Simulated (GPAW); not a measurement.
# TiNi (Pm-3m) in GPAW: gruneisen with PBEsol+D3

Aim: the gruneisen of TiNi with PBEsol+D3.

Everything below comes from runs of GPAW 26.7.0. Logs are shortened: lines on timing, memory, paths and dates and some standing lists are left out, and cuts for length are marked. The log counts tension as positive stress, the text compression.

## (1) The crystal as given

It takes space group Pm-3m (No. 221, cubic). The conventional cell has a = 2.988 Å, b = 2.988 Å, c = 2.988 Å, α = 90.00°, β = 90.00°, γ = 90.00°. Around Ni (site symmetry m-3m) lie 8 Ti at 2.59 Å. Ti (site symmetry m-3m) is surrounded by 8 Ni at 2.59 Å.

The cell comes from a database or a generator and needn't be the stable form of this composition.

## (2) Gruneisen, PBEsol+D3, collinear spin, antiferromagnetic start

run.py

```python
import json
import numpy as np
from ase import Atoms
from ase.calculators.mixing import SumCalculator
from ase.constraints import FixSymmetry
from ase.filters import FrechetCellFilter
from ase.io import read, write
from ase.optimize import BFGS
from dftd3.ase import DFTD3
from phonopy import Phonopy
from phonopy.structure.atoms import PhonopyAtoms
from gpaw import GPAW, PW, setup_paths

setup_paths.insert(0, '.')

atoms = read('POSCAR')
atoms.set_initial_magnetic_moments([1.0, -1.0])

calc = GPAW(mode=PW(600),
            xc='PBEsol',
            kpts={'size': (8, 8, 8), 'gamma': True},
            occupations={'name': 'fermi-dirac', 'width': 0.05},
            nbands=27,
            convergence={'density': 1e-06, 'eigenstates': 1e-09},
            maxiter=150,
            txt='gpaw.txt')
atoms.calc = SumCalculator([calc, DFTD3(method='pbesol', damping='d3zero')])
atoms.set_constraint(FixSymmetry(atoms))
BFGS(FrechetCellFilter(atoms), trajectory='relax.traj', logfile='-').run(fmax=0.005, steps=40)
atoms.set_constraint()
energy = atoms.get_potential_energy()
forces = atoms.get_forces()
stress = atoms.get_stress()
calc.write('gs.gpw')
write('result.traj', atoms)
print('Cell:', atoms.cell.cellpar().round(4))
print(atoms.get_scaled_positions().round(5))

def force_constants(scale):
    unit = PhonopyAtoms(symbols=atoms.get_chemical_symbols(), cell=atoms.cell[:] * scale**(1 / 3),
                        scaled_positions=atoms.get_scaled_positions(),
                        magnetic_moments=atoms.get_initial_magnetic_moments())
    ph = Phonopy(unit, supercell_matrix=np.diag([1, 1, 1]), primitive_matrix=np.eye(3), symprec=1e-4)
    ph.generate_displacements(distance=0.03)
    forces = []
    for i, sc in enumerate(ph.supercells_with_displacements):
        a = Atoms(sc.symbols, cell=sc.cell, scaled_positions=sc.scaled_positions, pbc=True,
                  magmoms=sc.magnetic_moments)
        c = GPAW(mode=PW(510),
                 xc='PBEsol',
                 kpts={'size': (8, 8, 8), 'gamma': True},
                 occupations={'name': 'fermi-dirac', 'width': 0.05},
                 nbands=27,
                 convergence={'density': 1e-06, 'eigenstates': 1e-09},
                 maxiter=150,
                 txt=f'disp-{scale:.3f}-{i:02d}.txt')
        a.calc = SumCalculator([c, DFTD3(method='pbesol', damping='d3zero')])
        f = a.get_forces()
        forces.append(f - f.mean(axis=0))
        print(f'displacement {i}: drift', f.mean(axis=0).round(5), flush=True)
    ph.forces = forces
    ph.produce_force_constants()
    ph.symmetrize_force_constants()
    return ph

qpoints = [[0.0, 0.0, 0.0]]
results = {}
for scale in [0.99, 1.0, 1.01]:
    ph = force_constants(scale)
    ph.run_qpoints(qpoints)
    nu = ph.qpoints.frequencies * 33.35641  # THz to cm^-1
    results[f'{scale:.3f}'] = nu.tolist()
    for qp, f in zip(qpoints, nu):
        print(scale, np.round(qp, 4), f.round(2))

lo, mid, hi = (np.array(results[x]) for x in ('0.990', '1.000', '1.010'))
gamma = np.where(abs(mid) > 5, -(hi - lo) / (np.log(1.01 / 0.99) * np.where(abs(mid) > 5, mid, 1)), 0)
results['gamma'] = gamma.tolist()
print('Mode Grueneisen parameters:')
print(gamma.round(3))
json.dump(results, open('phonons.json', 'w'))
```

POSCAR

```
TiNi
1.0
    2.9880661300      0.0000000000      0.0000000000
    0.0000000000      2.9880661300      0.0000000000
    0.0000000000      0.0000000000      2.9880661300
Ni Ti
1 1
Direct
    0.0000000000      0.0000000000      0.0000000000
    0.5000000000      0.5000000000      0.5000000000
```

Potentials or basis: PAW data sets generated in the run's folder for this functional, pw.

Run with:

```console
> gpaw-setup -f PBEsol Ni Ti
> OMP_NUM_THREADS=1 python run.py
```

gpaw.txt:

```text
__  _  _
 | _ |_)|_||  |
 |__||  | ||/\| - 26.7.0

Input parameters:
  mode=PW(ecut=600.0),
  convergence={'density': 1e-06, 'eigenstates': 1e-09},
  kpts=MonkhorstPack(size=(8, 8, 8), gamma=True),
  maxiter=150,
  nbands=27,
  occupations=Occupations(name='fermi-dirac', width=0.05),
  xc=XC(name='PBEsol')

Diagonalizing LCAO Hamiltonian
Converting LCAO to pw mode
   .------.
  /|      |
 * |      |
 | |  Ti  |
 | .------.
 |/      /
 Ni-----*

Atoms  # Å, Bohr magnetons
|   | symbol |        x |        y |        z |    initial magnetic moments |
|---|--------|----------|----------|----------|-----------------------------|
| 0 |     Ni | 0.000000 | 0.000000 | 0.000000 | ( 0.0000,  0.0000,  1.0000) |
| 1 |     Ti | 1.494033 | 1.494033 | 1.494033 | ( 0.0000,  0.0000, -1.0000) |

Unit cell  # Å
| periodic |        x |        y |        z |  lengths |    angles |
|----------|----------|----------|----------|----------|-----------|
|      yes | 2.988066 | 0.000000 | 0.000000 | 2.988066 | 90.000000 |
|      yes | 0.000000 | 2.988066 | 0.000000 | 2.988066 | 90.000000 |
|      yes | 0.000000 | 0.000000 | 2.988066 | 2.988066 | 90.000000 |

Number of symmetries: 48
Symmetry operations  # r_c * U_cc + t_c -> r_c
|    | kind |            matrix            |
|----|------|------------------------------|
|  0 |  E   |  1, 0, 0,  0, 1, 0,  0, 0, 1 |
|  1 |  σ   |  1, 0, 0,  0, 1, 0,  0, 0,-1 |
|  2 |  σ   |  1, 0, 0,  0, 0, 1,  0, 1, 0 |
|  3 |  C4  |  1, 0, 0,  0, 0, 1,  0,-1, 0 |
|  4 |  C4  |  1, 0, 0,  0, 0,-1,  0, 1, 0 |
|  5 |  σ   |  1, 0, 0,  0, 0,-1,  0,-1, 0 |
|  6 |  σ   |  1, 0, 0,  0,-1, 0,  0, 0, 1 |
|  7 |  C2  |  1, 0, 0,  0,-1, 0,  0, 0,-1 |
|  8 |  σ   |  0, 1, 0,  1, 0, 0,  0, 0, 1 |
|  9 |  C2  |  0, 1, 0,  1, 0, 0,  0, 0,-1 |
| 10 |  C3  |  0, 1, 0,  0, 0, 1,  1, 0, 0 |
| 11 |  S6  |  0, 1, 0,  0, 0, 1, -1, 0, 0 |
| 12 |  S6  |  0, 1, 0,  0, 0,-1,  1, 0, 0 |
| 13 |  C3  |  0, 1, 0,  0, 0,-1, -1, 0, 0 |
[... 232 lines left out ...]
|         19 |        17.840 |     0.000 |        17.840 |     0.000 |
|         20 |        17.840 |     0.000 |        17.840 |     0.000 |
|        ... |               |           |               |           |
|         26 |        30.316 |     0.000 |        30.316 |     0.000 |

No gap
No difference between direct/indirect transitions

Stress tensor  # eV/Ang^3
|         x |         y |        z |
|-----------|-----------|----------|
|  0.014553 | -0.000000 | 0.000000 |
| -0.000000 |  0.014553 | 0.000000 |
|  0.000000 |  0.000000 | 0.014553 |

Forces  # eV/Ang
|       x |       y |       z |
|---------|---------|---------|
| 0.00000 | 0.00000 | 0.00000 |  # Ni   0
| 0.00000 | 0.00000 | 0.00000 |  # Ti   1

Interpolating wave functions to new cell
   .------.
  /|      |
 * |      |
 | | Ti   |
 | .------.
 |/      /
 Ni-----*

Atoms  # Å, Bohr magnetons
|   | symbol |        x |        y |        z |    initial magnetic moments |
|---|--------|----------|----------|----------|-----------------------------|
| 0 |     Ni | 0.000000 | 0.000000 | 0.000000 | ( 0.0000,  0.0000, -0.0000) |
| 1 |     Ti | 1.487369 | 1.487369 | 1.487369 | ( 0.0000,  0.0000, -0.0000) |

Unit cell  # Å
| periodic |        x |        y |        z |  lengths |    angles |
|----------|----------|----------|----------|----------|-----------|
|      yes | 2.974739 | 0.000000 | 0.000000 | 2.974739 | 90.000000 |
|      yes | 0.000000 | 2.974739 | 0.000000 | 2.974739 | 90.000000 |
|      yes | 0.000000 | 0.000000 | 2.974739 | 2.974739 | 90.000000 |

Number of symmetries: 48
Symmetry operations  # r_c * U_cc + t_c -> r_c
|    | kind |            matrix            |
|----|------|------------------------------|
|  0 |  E   |  1, 0, 0,  0, 1, 0,  0, 0, 1 |
|  1 |  σ   |  1, 0, 0,  0, 1, 0,  0, 0,-1 |
|  2 |  σ   |  1, 0, 0,  0, 0, 1,  0, 1, 0 |
|  3 |  C4  |  1, 0, 0,  0, 0, 1,  0,-1, 0 |
|  4 |  C4  |  1, 0, 0,  0, 0,-1,  0, 1, 0 |
|  5 |  σ   |  1, 0, 0,  0, 0,-1,  0,-1, 0 |
|  6 |  σ   |  1, 0, 0,  0,-1, 0,  0, 0, 1 |
|  7 |  C2  |  1, 0, 0,  0,-1, 0,  0, 0,-1 |
|  8 |  σ   |  0, 1, 0,  1, 0, 0,  0, 0, 1 |
|  9 |  C2  |  0, 1, 0,  1, 0, 0,  0, 0,-1 |
| 10 |  C3  |  0, 1, 0,  0, 0, 1,  1, 0, 0 |
| 11 |  S6  |  0, 1, 0,  0, 0, 1, -1, 0, 0 |
| 12 |  S6  |  0, 1, 0,  0, 0,-1,  1, 0, 0 |
| 13 |  C3  |  0, 1, 0,  0, 0,-1, -1, 0, 0 |
[... 243 lines left out ...]
Forces  # eV/Ang
|       x |       y |       z |
|---------|---------|---------|
| 0.00000 | 0.00000 | 0.00000 |  # Ni   0
| 0.00000 | 0.00000 | 0.00000 |  # Ti   1

Interpolating wave functions to new cell

           Ti

       Ni

Atoms  # Å, Bohr magnetons
|   | symbol |        x |        y |        z |    initial magnetic moments |
|---|--------|----------|----------|----------|-----------------------------|
| 0 |     Ni | 0.000000 | 0.000000 | 0.000000 | ( 0.0000,  0.0000, -0.0000) |
| 1 |     Ti | 1.471700 | 1.471700 | 1.471700 | ( 0.0000,  0.0000, -0.0000) |

Unit cell  # Å
| periodic |        x |         y |        z |  lengths |    angles |
|----------|----------|-----------|----------|----------|-----------|
|      yes | 2.943401 |  0.000000 | 0.000000 | 2.943401 | 90.000000 |
|      yes | 0.000000 |  2.943401 | 0.000000 | 2.943401 | 90.000000 |
|      yes | 0.000000 | -0.000000 | 2.943401 | 2.943401 | 90.000000 |

Number of symmetries: 48
Symmetry operations  # r_c * U_cc + t_c -> r_c
|    | kind |            matrix            |
|----|------|------------------------------|
|  0 |  E   |  1, 0, 0,  0, 1, 0,  0, 0, 1 |
|  1 |  σ   |  1, 0, 0,  0, 1, 0,  0, 0,-1 |
|  2 |  σ   |  1, 0, 0,  0, 0, 1,  0, 1, 0 |
|  3 |  C4  |  1, 0, 0,  0, 0, 1,  0,-1, 0 |
|  4 |  C4  |  1, 0, 0,  0, 0,-1,  0, 1, 0 |
|  5 |  σ   |  1, 0, 0,  0, 0,-1,  0,-1, 0 |
|  6 |  σ   |  1, 0, 0,  0,-1, 0,  0, 0, 1 |
|  7 |  C2  |  1, 0, 0,  0,-1, 0,  0, 0,-1 |
|  8 |  σ   |  0, 1, 0,  1, 0, 0,  0, 0, 1 |
|  9 |  C2  |  0, 1, 0,  1, 0, 0,  0, 0,-1 |
| 10 |  C3  |  0, 1, 0,  0, 0, 1,  1, 0, 0 |
| 11 |  S6  |  0, 1, 0,  0, 0, 1, -1, 0, 0 |
| 12 |  S6  |  0, 1, 0,  0, 0,-1,  1, 0, 0 |
| 13 |  C3  |  0, 1, 0,  0, 0,-1, -1, 0, 0 |
[... 243 lines left out ...]
Forces  # eV/Ang
|       x |       y |       z |
|---------|---------|---------|
| 0.00000 | 0.00000 | 0.00000 |  # Ni   0
| 0.00000 | 0.00000 | 0.00000 |  # Ti   1

Interpolating wave functions to new cell

           Ti

       Ni

Atoms  # Å, Bohr magnetons
|   | symbol |        x |        y |        z |    initial magnetic moments |
|---|--------|----------|----------|----------|-----------------------------|
| 0 |     Ni | 0.000000 | 0.000000 | 0.000000 | ( 0.0000,  0.0000, -0.0000) |
| 1 |     Ti | 1.472510 | 1.472510 | 1.472510 | ( 0.0000,  0.0000, -0.0000) |

Unit cell  # Å
| periodic |        x |         y |         z |  lengths |    angles |
|----------|----------|-----------|-----------|----------|-----------|
|      yes | 2.945021 | -0.000000 | -0.000000 | 2.945021 | 90.000000 |
|      yes | 0.000000 |  2.945021 |  0.000000 | 2.945021 | 90.000000 |
|      yes | 0.000000 |  0.000000 |  2.945021 | 2.945021 | 90.000000 |

Number of symmetries: 48
Symmetry operations  # r_c * U_cc + t_c -> r_c
|    | kind |            matrix            |
|----|------|------------------------------|
|  0 |  E   |  1, 0, 0,  0, 1, 0,  0, 0, 1 |
|  1 |  σ   |  1, 0, 0,  0, 1, 0,  0, 0,-1 |
|  2 |  σ   |  1, 0, 0,  0, 0, 1,  0, 1, 0 |
|  3 |  C4  |  1, 0, 0,  0, 0, 1,  0,-1, 0 |
|  4 |  C4  |  1, 0, 0,  0, 0,-1,  0, 1, 0 |
|  5 |  σ   |  1, 0, 0,  0, 0,-1,  0,-1, 0 |
|  6 |  σ   |  1, 0, 0,  0,-1, 0,  0, 0, 1 |
|  7 |  C2  |  1, 0, 0,  0,-1, 0,  0, 0,-1 |
|  8 |  σ   |  0, 1, 0,  1, 0, 0,  0, 0, 1 |
|  9 |  C2  |  0, 1, 0,  1, 0, 0,  0, 0,-1 |
| 10 |  C3  |  0, 1, 0,  0, 0, 1,  1, 0, 0 |
| 11 |  S6  |  0, 1, 0,  0, 0, 1, -1, 0, 0 |
| 12 |  S6  |  0, 1, 0,  0, 0,-1,  1, 0, 0 |
| 13 |  C3  |  0, 1, 0,  0, 0,-1, -1, 0, 0 |
[... 167 lines left out ...]
SCF iterations
|iter     | |      energy | eigst |  dens |  magmom |
|---------|-|-------------|-------|-------|---------|
|iter:   1| |  -15.860657 | -3.38 |       |  -0.0000|
|iter:   2| |  -15.860597 | -6.35 | -3.09 |  -0.0000|
|iter:   3| |  -15.860615c| -6.28 | -3.20 |  -0.0000|
|iter:   4| |  -15.860584c| -6.38 | -3.39 |  -0.0000|
|iter:   5| |  -15.860587c| -8.15 | -3.99 |  -0.0000|
|iter:   6| |  -15.860580c| -7.39 | -4.12 |  -0.0000|
|iter:   7| |  -15.860583c| -8.89 | -4.57 |  -0.0000|
|iter:   8| |  -15.860584c| -9.44c| -5.04 |  -0.0000|
|iter:   9| |  -15.860585c| -9.29c| -5.12 |  -0.0000|
|iter:  10| |  -15.860585c|-10.61c| -5.88 |  -0.0000|
|iter:  11| |  -15.860585c|-10.04c| -6.04c|  -0.0000|

Converged in 11 steps
Energy contributions relative to reference atoms: (reference = -64530.336478)

Energy contributions:
  Kinetic:          13.108603
  Coulomb:         -11.118827
  Zero:              0.153093
  External:          0.000000
  Xc:              -17.992982
  Entropy:          -0.020945
  Spinorbit:         0.000000
  ----------------------------
  Free energy:     -15.871057
  Extrapolated:    -15.860585
[... 46 lines left out ...]
Forces  # eV/Ang
|       x |       y |       z |
|---------|---------|---------|
| 0.00000 | 0.00000 | 0.00000 |  # Ni   0
| 0.00000 | 0.00000 | 0.00000 |  # Ti   1

# Writing to gs.gpw (mode='')
```

Wall time 7.4 min (1 thread of AMD EPYC 7B13 (Zen 3), shared host); peak memory 0.48 GiB.

Results:

| Item | Value |
| --- | --- |
| Free energy | -16.6094 eV |
| Relaxed volume | 12.77 Å³/atom |
| Relaxed cell | a = 2.945 Å, b = 2.945 Å, c = 2.945 Å, α = 90.00°, β = 90.00°, γ = 90.00° |
| Space group after relaxing (to 0.05 Å) | Pm-3m (No. 221) |
| Pressure after relaxing | 0.0 GPa |
| Band gap on the k mesh | none (metal or under the smearing width) |
| Net moment | 0.00 μB per cell |
| Highest phonon frequency at Γ | 227 cm⁻¹ |
| Dispersion energy per atom | -0.369 eV |

Final structure:
```
Ni Ti
1.0
     2.94502    0.00000    0.00000
     0.00000    2.94502    0.00000
     0.00000    0.00000    2.94502
Ni Ti
1 1
Direct
  0.00000 0.00000 0.00000
  0.50000 0.50000 0.50000
```

Phonon frequencies in cm⁻¹ (negative: imaginary):
```tsv
q point	frequencies
(0.000, 0.000, 0.000)	0 0 0 227 227 227
```

Mode Grüneisen parameters of phonons at Γ, in order of frequency: 2.37, 2.37, 2.37

Caveat: the cutoff is short for stress and forces, so pressures can be off by a GPa or more; the density grid can change from cell to cell, which puts small steps into energies and stress; the stock nickel data set gives pressures a few GPa off other programs; pairwise dispersion overbinds metals, which lowers pressure and volume.
